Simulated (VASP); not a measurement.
Wanted: the native input for a VASP 6.6.1 run.

- Task: relaxation of cell and atoms
- Functional: PBEsol
- Potentials or basis: VASP PAW PBE potentials, release 64 (Sn_d, S)
- Cutoff: 600 eV
- k mesh: 10 × 10 × 10
- Occupations: gaussian, width 0.03 eV
- Spin: no spin polarisation
- Further INCAR settings: ALGO = Normal; EDIFF = 1e-06; IBRION = 2; EDIFFG = -0.01; NSW = 90; ISIF = 3

The structure of SnS lies in POSCAR:

```
SnS
1.0
    0.0000000000      2.9000000000      2.9000000000
    2.9000000000      0.0000000000      2.9000000000
    2.9000000000      2.9000000000      0.0000000000
Sn S
1 1
Direct
    0.5000000000      0.5000000000      0.5000000000
    0.0000000000      0.0000000000      0.0000000000
```

Measurements of this composition are mostly on another form, of space group No. 62.

These files were run (other wordings do the same):

INCAR

```
PREC = Accurate ; ENCUT = 600
EDIFF = 1E-6 ; ISMEAR = 0
SIGMA = 0.03 ; LREAL = False
LASPH = True ; NELM = 80
ALGO = Normal ; ISIF = 3
LWAVE = False ; LCHARG = False
GGA = PS ; IBRION = 2
NSW = 90 ; EDIFFG = -0.01
```

KPOINTS

```
Automatic mesh
0
Gamma
  10 10 10
```

Potentials or basis: VASP PAW PBE potentials, release 64 (Sn_d, S).

Launch:

```console
$ cat potpaw_PBE.64/Sn_d/POTCAR potpaw_PBE.64/S/POTCAR > POTCAR
$ mpirun -np 1 vasp_std > vasp.out
```

It gave:

| Property | Result |
| --- | --- |
| Relaxed volume | 23.71 Å³/atom |
| Relaxed cell | a = 4.063 Å, b = 4.063 Å, c = 4.063 Å, α = 60.00°, β = 60.00°, γ = 60.00° |
| Space group after relaxing (to 0.05 Å) | Fm-3m (No. 225) |
| Energy gained by relaxing | 3.6 meV/atom |
| Ionic steps | 3 |
| Pressure after relaxing | 0.0 GPa |
| Band gap on the k mesh | 0.50 eV, direct |

Caveat: the PAW data sets were made with another functional, which shifts forces and pressure a little; spin-orbit coupling is left out, which moves the levels of the heavy elements.

Run time: 87 s on 1 thread of AMD EPYC 7R13 Processor (Zen 3), with other jobs on the host, peak memory 0.2 GiB.
